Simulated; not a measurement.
**Structure relaxation of RhCl₃**

Method: DFT PBE, scalar-relativistic, plane waves, PAW.

The start is a database structure of RhCl₃, space group C2/m (No. 12).

Input of the last, converged step (default PAW datasets):

```yaml
crystal:
  lattice:
    - [3.0410421566, -5.2660397775, 0.0]
    - [3.0410421566, 5.2660397775, 0.0]
    - [-1.9992316037, 0.0, 6.296593419]
  atoms:
    - { symbol: Rh, position: [0.8333360363, 0.1666639637, 0.0] }
    - { symbol: Rh, position: [0.1666639637, 0.8333360363, 0.0] }
    - { symbol: Cl, position: [0.2140907741, 0.2140907741, 0.2073671381] }
    - { symbol: Cl, position: [0.7859092259, 0.7859092259, 0.7926328619] }
    - { symbol: Cl, position: [0.0780562691, 0.4320075998, 0.7928210315] }
    - { symbol: Cl, position: [0.5679924002, 0.9219437309, 0.2071789685] }
    - { symbol: Cl, position: [0.9219437309, 0.5679924002, 0.2071789685] }
    - { symbol: Cl, position: [0.4320075998, 0.0780562691, 0.7928210315] }
basis:
  ecutwfc: 420
kpoints:
  mp_grid: { grid: [6, 6, 4] }
hamiltonian:
  xc: pbe
scf:
  occupations: { method: gaussian, width: 0.02 }
output:
  forces: true
  stress: true
  eigenvalues: true
relax:
  adjacent_minimum: "off"
  f_tol: 0.01
  max_steps: 80
  cell: { stress_tol: 0.05 }
```

Launched as:

```bash
dft run input.yaml --threads 4 --pin off --max-ram 10240MiB --backend cpu --events-out ev --progress --plain --runs-dir out
```

The run took 25 s on 4 threads of Intel(R) Xeon(R) 6975P-C (Granite Rapids) (shared host), peak memory 0.84 GiB.

End of the output:

```
SCF converged after 8 iterations
Free energy (F): -19287.918346 eV
Harris-Foulkes:  -19287.918346 eV  (|F-HF|=7.28e-11)
Internal energy: -19287.918346 eV  (E = F + TS)
E sigma→0 (E₀):  -19287.918346 eV
Fermi energy:    4.164659 eV
--- Per-component energies (eV) ---
  E_band       = -917.723775
  E_kinetic    = 2107.412465
  E_local      = -10167.966621  (includes V_loc(G=0)·N_el)
  E_nonlocal   = 881.843317
  E_hartree    = 4033.719345
  E_xc         = -1081.434140
  E_vxc        = -1282.473708  (∫ρ·V_xc dr)
  E_paw        = -11129.866218  (= ΣΔE_a)
  E_vpaw       = -523.980004  (= ΣTr[D̂ρ^β])
  E_aug_tail   = 0.002277  (compensation charges beyond the density's cutoff)
  E_ewald      = -3931.628772
  E_smearing   =  0.000000  (= −TS)
  E_closure    =  0.000000  (closes the sum)
  Σ components = -19287.918346   (vs F -19287.918346, Δ=0.00e0)
--- Forces (eV/Å), atoms counted from 1 ---
  atom   1  Rh     0.00000000    -0.00239978     0.00000000
  atom   2  Rh     0.00000000     0.00239978     0.00000000
  atom   3  Cl    -0.00082313     0.00000000    -0.00076335
  atom   4  Cl     0.00082313     0.00000000     0.00076335
  atom   5  Cl    -0.00086470     0.00174458     0.00381972
  atom   6  Cl     0.00086470     0.00174458    -0.00381972
  atom   7  Cl     0.00086470    -0.00174458    -0.00381972
  atom   8  Cl    -0.00086470    -0.00174458     0.00381972
  max |Σ_I F_I| component: 1.73e-18 eV/Å
--- Stress (GPa, compression-positive) ---
       -0.003696       0.000000       0.008305
        0.000000      -0.008623       0.000000
        0.008305       0.000000       0.001946
  P = ⅓ Tr σ = -0.0035 GPa (-0.035 kbar)
--- Relaxed structure (6 steps of the walk, 5 accepted, 1 SCFs on fresh bases) ---
  F+E_penalty+E_count = -19287.91834621 eV   max|allowed force component| = 3.820e-3 eV/Å   (the final SCF, on the basis selected at the relaxed cell)
  cell:  # Å, volume = 210.9078 Å³
    - [3.037714, -5.261840, 0.010710]
    - [3.037714, 5.261840, 0.010710]
    - [-1.974869, 0.000000, 6.590520]
  atoms:
    - { symbol: Rh, position: [0.833311, 0.166689, 0.000000] }
    - { symbol: Rh, position: [0.166689, 0.833311, 0.000000] }
    - { symbol: Cl, position: [0.209668, 0.209668, 0.198406] }
    - { symbol: Cl, position: [0.790332, 0.790332, 0.801594] }
    - { symbol: Cl, position: [0.082223, 0.436283, 0.801585] }
    - { symbol: Cl, position: [0.563717, 0.917777, 0.198415] }
    - { symbol: Cl, position: [0.917777, 0.563717, 0.198415] }
    - { symbol: Cl, position: [0.436283, 0.082223, 0.801585] }
```

Absolute energies hang on the potentials; compare differences alone.

The result has space group C2/m (No. 12). Around Rh lie 6 Cl at 2.36 Å; Cl on Wyckoff site i (2 atoms of the primitive cell) has 2 Rh at 2.36 Å; Cl on Wyckoff site j (4 atoms of the primitive cell) has 2 Rh at 2.36 Å.

Against the elements it lies at -0.684 eV/atom. The zero of energy is the elements' standard structures at the same level (Cl₂ as a molecule); no fitted shifts are applied.

No dispersion correction is applied, so the spacing between layers, chains or molecules is poorly fixed, and with it the volume and density.

Symmetry constrained the relaxation, so the result can be a saddle point.